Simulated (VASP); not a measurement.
# FeBiO3 (R3c) in VASP: settings compared, part 2 of 2

VASP 6.6.1.

### Step 3. Electric field gradients, LDA+U, collinear spin, ferromagnetic start

The input, INCAR:

```
ALGO = Fast ; EDIFF = 1E-7
ENCUT = 520 ; ISIF = 2
ISMEAR = -1 ; ISPIN = 2
LASPH = True ; LCHARG = False
LDAU = True ; LDAUJ = 0 0 0
LDAUL = 2 -1 -1 ; LDAUPRINT = 1
LDAUTYPE = 2 ; LDAUU = 4 0 0
LEFG = True ; LMAXMIX = 4
LORBIT = 11 ; LREAL = False
LWAVE = False ; MAGMOM = 5 5 0 0 0 0 0 0 0 0
NELM = 150 ; PREC = Accurate
SIGMA = 0.02
```

The input, KPOINTS:

```
k-points
0
Gamma
  5 5 5
```

The input, POSCAR:

```
FeBiO3                                  
1.0
    2.7938000000      1.6130011821      4.6223333333
   -2.7938000000      1.6130011821      4.6223333333
    0.0000000000     -3.2260023641      4.6223333333
  Fe              Bi              O             
     2     2     6
Direct
     0.2226612629931338    0.2226612629931338    0.2226612629931338
     0.7226612629931339    0.7226612629931339    0.7226612629931339
     0.9992419229352086    0.9992419229352086    0.9992419229352086
     0.4992419229352086    0.4992419229352086    0.4992419229352086
     0.3888721486404665    0.5368673614407727    0.9364573039904247
     0.9364573039904247    0.3888721486404665    0.5368673614407727
     0.5368673614407727    0.9364573039904247    0.3888721486404665
     0.4364573039904249    0.0368673614407727    0.8888721486404666
     0.0368673614407727    0.8888721486404666    0.4364573039904249
     0.8888721486404666    0.4364573039904249    0.0368673614407727
```

Potentials or basis: VASP PAW LDA potentials, release 64 (Fe, Bi_d, O).

Launch:

```bash
cat potpaw_LDA.64/Fe/POTCAR potpaw_LDA.64/Bi_d/POTCAR potpaw_LDA.64/O/POTCAR > POTCAR
mpirun -np 1 vasp_std > vasp.out
```

OUTCAR:

```text
EDIFF = 1E-7
   ENCUT = 520
   ISIF = 2
   ISMEAR = -1
   ISPIN = 2
   LASPH = True
   LORBIT = 11
   LREAL = False
   NELM = 150
   PREC = Accurate

 ion  position               nearest neighbor table
   1  0.223  0.223  0.223-   6 1.96   7 1.96   5 1.96   8 2.12  10 2.12   9 2.12   3 3.10   4 3.32
                             4 3.32   4 3.32
   2  0.723  0.723  0.723-  10 1.96   8 1.96   9 1.96   7 2.12   6 2.12   5 2.12   4 3.10   3 3.32
                             3 3.32   3 3.32
   3  0.999  0.999  0.999-   9 2.31  10 2.31   8 2.31   5 2.46   6 2.46   7 2.46   1 3.10   2 3.32
                             2 3.32   2 3.32
   4  0.499  0.499  0.499-   5 2.31   6 2.31   7 2.31   9 2.46  10 2.46   8 2.46   2 3.10   1 3.32
                             1 3.32   1 3.32
   5  0.389  0.537  0.936-   1 1.96   2 2.12   4 2.31   3 2.46
   6  0.936  0.389  0.537-   1 1.96   2 2.12   4 2.31   3 2.46
   7  0.537  0.936  0.389-   1 1.96   2 2.12   4 2.31   3 2.46
   8  0.436  0.037  0.889-   2 1.96   1 2.12   3 2.31   4 2.46
   9  0.037  0.889  0.436-   2 1.96   1 2.12   3 2.31   4 2.46
  10  0.889  0.436  0.037-   2 1.96   1 2.12   3 2.31   4 2.46

  LATTYP: Found a trigonal (rhomboedric) cell.
 ALAT       =     5.6367594146
 COS(alpha) =     0.5086831894

  Lattice vectors:

 A1 = (   2.7938000000,   1.6130011821,   4.6223333333)
 A2 = (  -2.7938000000,   1.6130011821,   4.6223333333)
 A3 = (   0.0000000000,  -3.2260023641,   4.6223333333)

Analysis of symmetry for initial positions (statically):
=====================================================================
 Subroutine PRICEL returns:
 Original cell was already a primitive cell.

 Routine SETGRP: Setting up the symmetry group for a
 trigonal (rhombohedral) supercell.

 Subroutine GETGRP returns: Found  6 space group operations
 (whereof  3 operations were pure point group operations)
 out of a pool of 12 trial point group operations.

The static configuration has the point symmetry C_3 .
 The point group associated with its full space group is C_3v.

Analysis of symmetry for dynamics (positions and initial velocities):
=====================================================================
 Subroutine PRICEL returns:
 Original cell was already a primitive cell.

 Routine SETGRP: Setting up the symmetry group for a
 trigonal (rhombohedral) supercell.

 Subroutine GETGRP returns: Found  6 space group operations
 (whereof  3 operations were pure point group operations)
 out of a pool of 12 trial point group operations.

The dynamic configuration has the point symmetry C_3 .
 The point group associated with its full space group is C_3v.

Analysis of structural, dynamic, and magnetic symmetry:
=====================================================================
 Subroutine PRICEL returns:
 Original cell was already a primitive cell.

 Routine SETGRP: Setting up the symmetry group for a
 trigonal (rhombohedral) supercell.

 Subroutine GETGRP returns: Found  6 space group operations
 (whereof  3 operations were pure point group operations)
 out of a pool of 12 trial point group operations.

[... 2381 lines left out ...]
  in kB      -69.7898744    -69.7898744    -59.0079001      0.0000000     -0.0000000      0.0000000
  external PRESSURE =     -66.1958830 kB  Pullay stress =       0.0000000 kB

 VOLUME and BASIS-vectors are now :
 -----------------------------------------------------------------------------
  energy-cutoff  :      520.00
  volume of cell :      124.98
      direct lattice vectors                 reciprocal lattice vectors
     2.793800000  1.613001182  4.622333333     0.178967714  0.103327058  0.072113651
    -2.793800000  1.613001182  4.622333333    -0.178967714  0.103327058  0.072113651
     0.000000000 -3.226002364  4.622333333     0.000000000 -0.206654116  0.072113651

 POSITION                                       TOTAL-FORCE (eV/Angst)
 -----------------------------------------------------------------------------------
      0.00000      0.00000      3.08764         0.000000      0.000000      0.055091
      0.00000      0.00000     10.02114         0.000000      0.000000      0.055091
      0.00000      0.00000     13.85649         0.000000      0.000000      0.159406
      0.00000      0.00000      6.92299         0.000000      0.000000      0.159406
     -0.41347     -1.52779      8.60769         0.014155     -0.022702     -0.071499
      1.52984      0.40582      8.60769         0.012583      0.023609     -0.071499
     -1.11637      1.12197      8.60769        -0.026738     -0.000907     -0.071499
      1.11637     -2.10403      6.29653         0.026738     -0.000907     -0.071499
     -2.38033      0.08521      6.29653        -0.014155     -0.022702     -0.071499
      1.26396      2.01882      6.29653        -0.012583      0.023609     -0.071499
 -----------------------------------------------------------------------------------
    total drift:                                0.000000      0.000000     -0.000464

  FREE ENERGIE OF THE ION-ELECTRON SYSTEM (eV)
  ---------------------------------------------------
  free  energy   TOTEN  =       -69.8504324106 eV

  energy  without entropy=      -69.8504324106  energy(sigma->0) =      -69.85043241

 Electric field gradients (V/A^2)
---------------------------------------------------------------------
 ion       V_xx      V_yy      V_zz      V_xy      V_xz      V_yz
---------------------------------------------------------------------
   1     -13.491   -13.491    26.981     0.000     0.000    -0.000
   2     -13.491   -13.491    26.981    -0.000    -0.000    -0.000
   3      82.713    82.713  -165.427    -0.000    -0.000    -0.000
   4      82.713    82.713  -165.427     0.000     0.000    -0.000
   5     -17.846    13.823     4.023     5.195   -14.304    -6.399
   6      10.405   -14.428     4.023    11.115    12.694    -9.188
   7       1.406    -5.429     4.023   -16.310     1.610    15.587
   8       1.406    -5.429     4.023    16.310    -1.610    15.587
   9     -17.846    13.823     4.023    -5.195    14.304    -6.399
  10      10.405   -14.428     4.023   -11.115   -12.694    -9.188
---------------------------------------------------------------------

 Electric field gradients after diagonalization (V/A^2)
 (convention: |V_zz| > |V_xx| > |V_yy|)
----------------------------------------------------------------------
 ion       V_xx      V_yy      V_zz     asymmetry (V_yy - V_xx)/ V_zz
----------------------------------------------------------------------
   1     -13.491   -13.491    26.981       0.000
   2     -13.491   -13.491    26.981       0.000
   3      82.713    82.713  -165.427       0.000
   4      82.713    82.713  -165.427       0.000
   5      20.654     4.351   -25.006       0.652
   6      20.654     4.351   -25.006       0.652
   7      20.654     4.351   -25.006       0.652
   8      20.654     4.351   -25.006       0.652
   9      20.654     4.351   -25.006       0.652
  10      20.654     4.351   -25.006       0.652
----------------------------------------------------------------------

           NMR quadrupolar parameters

 Cq : quadrupolar parameter    Cq=e*Q*V_zz/h
 eta: asymmetry parameters     (V_yy - V_xx)/ V_zz
 Q  : nuclear electric quadrupole moment in mb (millibarn)
----------------------------------------------------------------------
 ion       Cq(MHz)       eta       Q (mb)
----------------------------------------------------------------------
   1       0.065       0.000       1.000
   2       0.065       0.000       1.000
   3      -0.400       0.000       1.000
   4      -0.400       0.000       1.000
   5      -0.060       0.652       1.000
   6      -0.060       0.652       1.000
   7      -0.060       0.652       1.000
   8      -0.060       0.652       1.000
   9      -0.060       0.652       1.000
  10      -0.060       0.652       1.000
----------------------------------------------------------------------

 total charge

# of ion       s       p       d       tot
------------------------------------------
    1        0.383   0.542   5.847   6.772
    2        0.383   0.542   5.847   6.772
    3        1.649   0.865  10.023  12.538
    4        1.649   0.865  10.023  12.538
    5        1.559   3.407   0.000   4.966
    6        1.559   3.407   0.000   4.966
    7        1.559   3.407   0.000   4.966
    8        1.559   3.407   0.000   4.966
    9        1.559   3.407   0.000   4.966
   10        1.559   3.407   0.000   4.966
--------------------------------------------------
tot         13.417  23.258  31.740  68.415

 magnetization (x)

# of ion       s       p       d       tot
------------------------------------------
    1        0.020   0.041   4.189   4.250
    2        0.020   0.041   4.189   4.250
    3        0.006   0.013   0.001   0.021
    4        0.006   0.013   0.001   0.021
    5        0.011   0.191   0.000   0.202
    6        0.011   0.191   0.000   0.202
    7        0.011   0.191   0.000   0.202
    8        0.011   0.191   0.000   0.202
    9        0.011   0.191   0.000   0.202
   10        0.011   0.191   0.000   0.202
--------------------------------------------------
tot          0.121   1.254   8.380   9.756
```

Wall time 15 min (1 thread of AMD EPYC 7R43 (Zen 3), shared host); peak memory 0.31 GiB.

What came out:

- Free energy: -69.8504 eV
- Pressure: -6.6 GPa
- Largest force: 0.159 eV/Å
- Band gap on the k mesh: 1.11 eV, indirect (least direct gap 1.13 eV)
- Net moment: 10.00 μB per cell
- Site moments: Fe +4.25; Bi +0.02; O +0.20 μB
- Valence electrons inside the program's atomic spheres: Fe 6.77; Bi 12.54; O 4.97

Forces in eV/Å, atoms in the order of the input:
```
Fe   0.000  0.000  0.055
Fe   0.000  0.000  0.055
Bi   0.000  0.000  0.159
Bi   0.000  0.000  0.159
O    0.014 -0.023 -0.071
O    0.013  0.024 -0.071
O   -0.027 -0.001 -0.071
O    0.027 -0.001 -0.071
O   -0.014 -0.023 -0.071
O   -0.013  0.024 -0.071
```

Stress tensor (GPa, compression positive):
```
-6.98  0.00  0.00
 0.00 -6.98  0.00
 0.00  0.00 -5.90
```

Levels at points of the mesh, in eV from the valence-band top:
Spin up:
```tsv
k point	band 42	band 43	band 44	band 45	band 46	band 47	band 48	band 49	band 50	band 51
(0.00, 0.00, 0.00)	-1.45	-1.20	-1.08	0.00	0.00	4.85	4.85	5.41	5.64	5.83
```
Spin down:
| k point | band 32 | band 33 | band 34 | band 35 | band 36 | band 37 | band 38 | band 39 | band 40 | band 41 |
| --- | --- | --- | --- | --- | --- | --- | --- | --- | --- | --- |
| (0.00, 0.00, 0.00) | -1.74 | -1.16 | -1.16 | -1.04 | -0.90 | 1.13 | 1.13 | 1.41 | 1.58 | 1.58 |

Electric field gradients, principal values (V/Å²):
```tsv
atom	Vxx	Vyy	Vzz
1 Fe	-13.491	-13.491	26.981
2 Fe	-13.491	-13.491	26.981
3 Bi	82.713	82.713	-165.427
4 Bi	82.713	82.713	-165.427
5 O	4.351	20.654	-25.006
6 O	4.351	20.654	-25.006
7 O	4.351	20.654	-25.006
8 O	4.351	20.654	-25.006
9 O	4.351	20.654	-25.006
10 O	4.351	20.654	-25.006
```

Eigenvalues of the final occupation matrices:
```csv
site,spin,trace,eigenvalues
site 1 d,1,5.03,0.98 0.98 0.98 1.05 1.05
site 1 d,2,0.84,0.10 0.10 0.10 0.26 0.26
site 2 d,1,5.03,0.98 0.98 0.98 1.05 1.05
site 2 d,2,0.84,0.10 0.10 0.10 0.26 0.26
```

Caveat: spin-orbit coupling is left out, which as a rule narrows the gap of such compounds by several tenths of an eV; an odd mesh through Γ misses points on the zone boundary, where band edges often lie; only a ferromagnetic start was run, and an antiferromagnetic order may lie lower in energy.
